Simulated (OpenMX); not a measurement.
# TiPd (Pm-3m) in OpenMX: reference runs

Aim: a first look at TiPd with PBE, on the cell as given and on a disturbed one.

Everything below comes from runs of OpenMX 3.8.5. Logs are shortened: lines on timing, memory, paths and dates and some standing lists are left out, and cuts for length are marked.

### 1 The structure

Symmetry: Pm-3m, No. 221, cubic system. Conventional cell: a = 3.180 Å, b = 3.180 Å, c = 3.180 Å, α = 90.00°, β = 90.00°, γ = 90.00°. Pd (site symmetry m-3m) is surrounded by 8 Ti at 2.75 Å. Ti (site symmetry m-3m) is surrounded by 8 Pd at 2.75 Å.

### 2 Single point, PBE

TiPd.dat reads:

```
System.CurrrentDirectory             ./
System.Name                          TiPd
DATA.PATH                            ./DFT_DATA13
level.of.stdout                      1
level.of.fileout                     0
Species.Number                       2
<Definition.of.Atomic.Species
  Pd  Pd7.0-s3p2d2           Pd_PBE13
  Ti  Ti7.0-s3p2d2           Ti_PBE13
Definition.of.Atomic.Species>

Atoms.Number                         2
Atoms.SpeciesAndCoordinates.Unit     FRAC
<Atoms.SpeciesAndCoordinates
    1  Pd    0.0000000000    0.0000000000    0.0000000000   8.000  8.000
    2  Ti    0.5000000000    0.5000000000    0.5000000000   6.000  6.000
Atoms.SpeciesAndCoordinates>

Atoms.UnitVectors.Unit               Ang
<Atoms.UnitVectors
     3.1800000000    0.0000000000    0.0000000000
     0.0000000000    3.1800000000    0.0000000000
     0.0000000000    0.0000000000    3.1800000000
Atoms.UnitVectors>

scf.XcType                           GGA-PBE
scf.SpinPolarization                 off
scf.ElectronicTemperature            580.226
scf.energycutoff                     400.0
scf.maxIter                          100
scf.EigenvalueSolver                 band
scf.Kgrid                            9 9 9
scf.Mixing.Type                      rmm-diisk
scf.Init.Mixing.Weight               0.05
scf.Min.Mixing.Weight                0.001
scf.Max.Mixing.Weight                0.3
scf.Mixing.History                   25
scf.Mixing.StartPulay                8
scf.criterion                        1.0e-8
scf.stress.tensor                    on
MD.Type                              nomd
```

Potentials or basis: OpenMX 2013 PBE set, Pd7.0-s3p2d2, Ti7.0-s3p2d2, grid cutoff 400 Ry.

Command:

```console
openmx TiPd.dat -nt 1 > TiPd.std
```

TiPd.out:

```text
Required cutoff energy (Ryd) for 3D-grids = 400.0000
      Used cutoff energy (Ryd) for 3D-grids = 437.2883, 437.2883, 437.2883
  Num. of grids of a-, b-, and c-axes = 40, 40, 40

  Num.Grid1.    40
  Num.Grid2.    40
  Num.Grid3.    40

  Cell_Volume =    217.009060754030 (Bohr^3)
  GridVol     =      0.003390766574 (Bohr^3)
  Cell vectors (bohr) of the grid cell (gtv)
    gtv_a =  0.150233216092,  0.000000000000,  0.000000000000
    gtv_b =  0.000000000000,  0.150233216092,  0.000000000000
    gtv_c =  0.000000000000,  0.000000000000,  0.150233216092
    |gtv_a| =  0.150233216092
    |gtv_b| =  0.150233216092
    |gtv_c| =  0.150233216092

***********************************************************

***********************************************************
                  SCF history at MD= 1
***********************************************************

   SCF=   1  NormRD=  1.000000000000  Uele= -29.125206020331
   SCF=   2  NormRD=  1.388418304498  Uele= -29.270319382866
   SCF=   3  NormRD=  1.314354837333  Uele= -29.309016831023
   SCF=   4  NormRD=  0.755139912406  Uele= -29.665104314408
   SCF=   5  NormRD=  0.376522000003  Uele= -29.940597817242
   SCF=   6  NormRD=  0.192319802910  Uele= -30.096813343044
   SCF=   7  NormRD=  0.132007276905  Uele= -30.133348014023
   SCF=   8  NormRD=  0.097140345348  Uele= -30.153458467680
   SCF=   9  NormRD=  0.144168402019  Uele= -30.147631134970
   SCF=  10  NormRD=  0.010966089123  Uele= -30.155172983562
   SCF=  11  NormRD=  0.001213640761  Uele= -30.158208844156
   SCF=  12  NormRD=  0.000267176330  Uele= -30.158071344473
   SCF=  13  NormRD=  0.000030889902  Uele= -30.158121224170
   SCF=  14  NormRD=  0.000002197827  Uele= -30.158118151056
   SCF=  15  NormRD=  0.000001080812  Uele= -30.158117857359
   SCF=  16  NormRD=  0.000000301617  Uele= -30.158117737436
   SCF=  17  NormRD=  0.000000146141  Uele= -30.158117713595
   SCF=  18  NormRD=  0.000000008636  Uele= -30.158117692512
   SCF=  19  NormRD=  0.000000002381  Uele= -30.158117691562

***********************************************************
        Total energy (Hartree) at MD = 1
***********************************************************

  Uele.        -30.158117691562

  Ukin.         66.112308094800
  UH0.       -2331.965230749790
  UH1.           0.011865076483
  Una.         -68.693287766671
  Unl.          -2.061643743560
  Uxc0.        -11.842018964156
  Uxc1.        -11.842018964156
  Ucore.      2202.256979204712
  Uhub.          0.000000000000
  Ucs.           0.000000000000
  Uzs.           0.000000000000
  Uzo.           0.000000000000
  Uef.           0.000000000000
  UvdW           0.000000000000
  Utot.       -158.023047812338

  Note:

  Utot = Ukin+UH0+UH1+Una+Unl+Uxc0+Uxc1+Ucore+Uhub+Ucs+Uzs+Uzo+Uef+UvdW

  Uene:   band energy
  Ukin:   kinetic energy
  UH0:    electric part of screened Coulomb energy
  UH1:    difference electron-electron Coulomb energy
  Una:    neutral atom potential energy
  Unl:    non-local potential energy
  Uxc0:   exchange-correlation energy for alpha spin
  Uxc1:   exchange-correlation energy for beta spin
  Ucore:  core-core Coulomb energy
  Uhub:   LDA+U energy
  Ucs:    constraint energy for spin orientation
  Uzs:    Zeeman term for spin magnetic moment
  Uzo:    Zeeman term for orbital magnetic moment
  Uef:    electric energy by electric field
  UvdW:   semi-empirical vdW energy

  (see also PRB 72, 045121(2005) for the energy contributions)

  Chemical potential (Hartree)      -0.198936099642

***********************************************************
           Eigenvalues (Hartree) of SCF KS-eq.
***********************************************************

   Chemical Potential (Hatree) =  -0.19893609964219
   Number of States            =  28.00000000000004
   Eigenvalues
              Up-spin           Down-spin

   kloop=0
   k1=  -0.44444 k2=  -0.44445 k3=  -0.44444

    1   -2.31500215098855  -2.31500215098855
    2   -2.06818953908804  -2.06818953908804
    3   -2.06817127235034  -2.06817127235034
    4   -2.06817126435958  -2.06817126435958
    5   -1.44551500288074  -1.44551500288074
    6   -1.44551498932616  -1.44551498932616
    7   -1.44551165258240  -1.44551165258240
    8   -0.36167907657012  -0.36167907657012
    9   -0.35882304732851  -0.35882304732851
   10   -0.35882302235593  -0.35882302235593
   11   -0.28378710419705  -0.28378710419705
   12   -0.28378650136461  -0.28378650136461
   13   -0.26588092837857  -0.26588092837857
   14   -0.24593400761119  -0.24593400761119
   15   -0.24593356612509  -0.24593356612509
   16   -0.12106742839177  -0.12106742839177
   17   -0.12106723408502  -0.12106723408502
   18    0.03114662247683   0.03114662247683
   19    0.05260634331838   0.05260634331838
   20    0.08477233699099   0.08477233699099
   21    0.08477471592932   0.08477471592932
   [... 17 higher levels ...]

   kloop=1
   k1=  -0.44444 k2=  -0.44445 k3=  -0.33333

    1   -2.31511553968757  -2.31511553968757
    2   -2.06796209981771  -2.06796209981771
    3   -2.06793913677854  -2.06793913677854
    4   -2.06735841607934  -2.06735841607934
    5   -1.44546605854531  -1.44546605854531
    6   -1.44545466702113  -1.44545466702113
    7   -1.44415763743228  -1.44415763743228
    8   -0.36781055817276  -0.36781055817276
    9   -0.35585030829312  -0.35585030829312
   10   -0.35566424922715  -0.35566424922715
   11   -0.31697051047281  -0.31697051047281
   12   -0.28150630704363  -0.28150630704363
   13   -0.26083884163031  -0.26083884163031
   14   -0.23817887157230  -0.23817887157230
   15   -0.22838413171148  -0.22838413171148
   16   -0.13584505219676  -0.13584505219676
   17   -0.12167205405876  -0.12167205405876
   18   -0.00968374096858  -0.00968374096858
   19    0.02119713460081   0.02119713460081
   20    0.06256039661301   0.06256039661301
   21    0.10938777650569   0.10938777650569
   [... 17 higher levels ...]

   [... 362 further k-points ...]

   kloop=364
   k1=   0.00000 k2=  -0.00000 k3=   0.00000

    1   -2.31652781116885  -2.31652781116885
    2   -2.06402145339359  -2.06402145339359
    3   -2.06402143960123  -2.06402143960123
    4   -2.06402143903060  -2.06402143903060
    5   -1.43993369870694  -1.43993369870694
    6   -1.43993369318736  -1.43993369318736
    7   -1.43993368047013  -1.43993368047013
    8   -0.46482692942768  -0.46482692942768
    9   -0.38761249413892  -0.38761249413892
   10   -0.38761248020183  -0.38761248020183
   11   -0.31179294400624  -0.31179294400624
   12   -0.31179294321750  -0.31179294321750
   13   -0.31179293220513  -0.31179293220513
   14   -0.18516494032201  -0.18516494032201
   15   -0.18516493012600  -0.18516493012600
   16   -0.12565315187422  -0.12565315187422
   17   -0.12565314711172  -0.12565314711172
   18   -0.12565313773452  -0.12565313773452
   19    0.12107870394947   0.12107870394947
   20    0.12107871455304   0.12107871455304
   21    0.12107871607255   0.12107871607255
   [... 17 higher levels ...]

***********************************************************
                   Mulliken populations
***********************************************************

  Total spin moment (muB)   0.000000000

                    Up spin      Down spin     Sum           Diff
      1   Pd      8.159962442  8.159962442  16.319924884   0.000000000
      2   Ti      5.840037558  5.840037558  11.680075116   0.000000000

 Sum of MulP: up   =    14.00000 down          =    14.00000
              total=    28.00000 ideal(neutral)=    28.00000

  Decomposed Mulliken populations

    1   Pd          Up spin      Down spin     Sum           Diff
            multiple
  s           0    0.450753819  0.450753819   0.901507638   0.000000000
   sum over m      0.450753819  0.450753819   0.901507638   0.000000000
  s           1    0.014973964  0.014973964   0.029947929   0.000000000
   sum over m      0.014973964  0.014973964   0.029947929   0.000000000
  s           2    0.010198769  0.010198769   0.020397538   0.000000000
   sum over m      0.010198769  0.010198769   0.020397538   0.000000000
   sum over m+mul  0.475926553  0.475926553   0.951853106   0.000000000
  px          0    0.995808604  0.995808604   1.991617207   0.000000000
  py          0    0.995808594  0.995808594   1.991617188   0.000000000
  pz          0    0.995808592  0.995808592   1.991617183   0.000000000
   sum over m      2.987425789  2.987425789   5.974851578   0.000000000
  px          1    0.072368300  0.072368300   0.144736600   0.000000000
  py          1    0.072368668  0.072368668   0.144737337   0.000000000
  pz          1    0.072368628  0.072368628   0.144737256   0.000000000
   sum over m      0.217105597  0.217105597   0.434211193   0.000000000
   sum over m+mul  3.204531386  3.204531386   6.409062772   0.000000000
  d3z^2-r^2   0    0.911342796  0.911342796   1.822685593   0.000000000
  dx^2-y^2    0    0.911342832  0.911342832   1.822685664   0.000000000
  dxy         0    0.899942902  0.899942902   1.799885804   0.000000000
  dxz         0    0.899942887  0.899942887   1.799885774   0.000000000
  dyz         0    0.899942925  0.899942925   1.799885850   0.000000000
   sum over m      4.522514343  4.522514343   9.045028685   0.000000000
  d3z^2-r^2   1   -0.008797239 -0.008797239  -0.017594479   0.000000000
  dx^2-y^2    1   -0.008797249 -0.008797249  -0.017594499   0.000000000
  dxy         1   -0.008471759 -0.008471759  -0.016943518   0.000000000
  dxz         1   -0.008471753 -0.008471753  -0.016943506   0.000000000
  dyz         1   -0.008471839 -0.008471839  -0.016943677   0.000000000
   sum over m     -0.043009839 -0.043009839  -0.086019679   0.000000000
   sum over m+mul  4.479504503  4.479504503   8.959009007   0.000000000

    2   Ti          Up spin      Down spin     Sum           Diff
            multiple
  s           0    0.994102364  0.994102364   1.988204728   0.000000000
   sum over m      0.994102364  0.994102364   1.988204728   0.000000000
  s           1    0.302194529  0.302194529   0.604389057   0.000000000
   sum over m      0.302194529  0.302194529   0.604389057   0.000000000
  s           2    0.002571673  0.002571673   0.005143346   0.000000000
   sum over m      0.002571673  0.002571673   0.005143346   0.000000000
   sum over m+mul  1.298868566  1.298868566   2.597737132   0.000000000
  px          0    0.983801854  0.983801854   1.967603709   0.000000000
  py          0    0.983801909  0.983801909   1.967603819   0.000000000
  pz          0    0.983801902  0.983801902   1.967603804   0.000000000
   sum over m      2.951405666  2.951405666   5.902811332   0.000000000
  px          1    0.108394520  0.108394520   0.216789041   0.000000000
  py          1    0.108394727  0.108394727   0.216789453   0.000000000
  pz          1    0.108394727  0.108394727   0.216789453   0.000000000
   sum over m      0.325183974  0.325183974   0.650367947   0.000000000
   sum over m+mul  3.276589640  3.276589640   6.553179279   0.000000000
  d3z^2-r^2   0    0.220227771  0.220227771   0.440455542   0.000000000
  dx^2-y^2    0    0.220227703  0.220227703   0.440455406   0.000000000
  dxy         0    0.293162174  0.293162174   0.586324348   0.000000000
  dxz         0    0.293162110  0.293162110   0.586324220   0.000000000
  dyz         0    0.293162803  0.293162803   0.586325605   0.000000000
   sum over m      1.319942560  1.319942560   2.639885120   0.000000000
  d3z^2-r^2   1   -0.005163045 -0.005163045  -0.010326090   0.000000000
  dx^2-y^2    1   -0.005163010 -0.005163010  -0.010326021   0.000000000
  dxy         1   -0.015012345 -0.015012345  -0.030024691   0.000000000
  dxz         1   -0.015012347 -0.015012347  -0.030024695   0.000000000
  dyz         1   -0.015012459 -0.015012459  -0.030024919   0.000000000
   sum over m     -0.055363207 -0.055363207  -0.110726415   0.000000000
   sum over m+mul  1.264579353  1.264579353   2.529158705   0.000000000

***********************************************************
       xyz-coordinates (Ang) and forces (Hartree/Bohr)
***********************************************************

<coordinates.forces
  2
    1    Pd     0.00000   0.00000   0.00000  -0.000000000105 -0.000000000000  0.000000000000
    2    Ti     1.59000   1.59000   1.59000   0.000000000106  0.000000000000 -0.000000000000
coordinates.forces>

***********************************************************
       Fractional coordinates of the final structure
***********************************************************

     1     Pd     0.00000000000000   0.00000000000000   0.00000000000000
     2     Ti     0.50000000000000   0.50000000000000   0.50000000000000
```

Wall time 2 min (1 thread of Arm Neoverse V2, shared host); peak memory 0.78 GiB.

Results:

| Quantity | Value |
| --- | --- |
| Free energy | -4300.0589 eV |
| Pressure | -0.1 GPa |
| Band gap on the k mesh | none (metal or under the smearing width) |
| Mulliken charges | Pd -0.32; Ti +0.32 e |

Levels at points of the mesh, in eV from the Fermi level:
| k point | band 11 | band 12 | band 13 | band 14 | band 15 | band 16 | band 17 | band 18 |
| --- | --- | --- | --- | --- | --- | --- | --- | --- |
| (0.00, 0.00, 0.00) | -3.07 | -3.07 | -3.07 | 0.37 | 0.37 | 1.99 | 1.99 | 1.99 |

Caveat: Mulliken charges move with the basis; the basis of atomic orbitals isn't converged, which shifts pressures, moduli and gaps.

### 3 Single point, PBE (atoms moved at random, drawn with an rms of 0.05 Å)

TiPd.dat, as its differences from that of step 2:

```diff
@@ -14,4 +14,4 @@
 <Atoms.SpeciesAndCoordinates
-    1  Pd    0.0000000000    0.0000000000    0.0000000000   8.000  8.000
-    2  Ti    0.5000000000    0.5000000000    0.5000000000   6.000  6.000
+    1  Pd   -0.0124700000    0.0034690000    0.0022850000   8.000  8.000
+    2  Ti    0.5112770000    0.4998440000    0.5009190000   6.000  6.000
 Atoms.SpeciesAndCoordinates>
```

Potentials or basis: OpenMX 2013 PBE set, Pd7.0-s3p2d2, Ti7.0-s3p2d2, grid cutoff 400 Ry.

Command:

```console
openmx TiPd.dat -nt 1 > TiPd.std
```

Run time: 2 min. Hardware: 1 thread of Arm Neoverse V2, shared host; peak memory 0.77 GiB.

The run converged. Its results:

```
Free energy            : -4300.0477 eV
Pressure               : 0.2 GPa
Largest force          : 0.291 eV/Å
Band gap on the k mesh : none (metal or under the smearing width)
Mulliken charges       : Pd -0.32; Ti +0.32 e
```

Forces on the atoms (eV/Å):
```
Pd   0.284 -0.062 -0.012
Ti  -0.286  0.044  0.017
```

Levels at points of the mesh, in eV from the Fermi level:
| k point | band 10 | band 11 | band 12 | band 13 | band 14 | band 15 | band 16 | band 17 | band 18 | band 19 |
| --- | --- | --- | --- | --- | --- | --- | --- | --- | --- | --- |
| (0.00, 0.00, 0.00) | -5.13 | -3.09 | -3.07 | -3.07 | 0.35 | 0.38 | 1.99 | 1.99 | 2.01 | 8.71 |

Caveat: Mulliken charges move with the basis; the basis of atomic orbitals isn't converged, which shifts pressures, moduli and gaps.
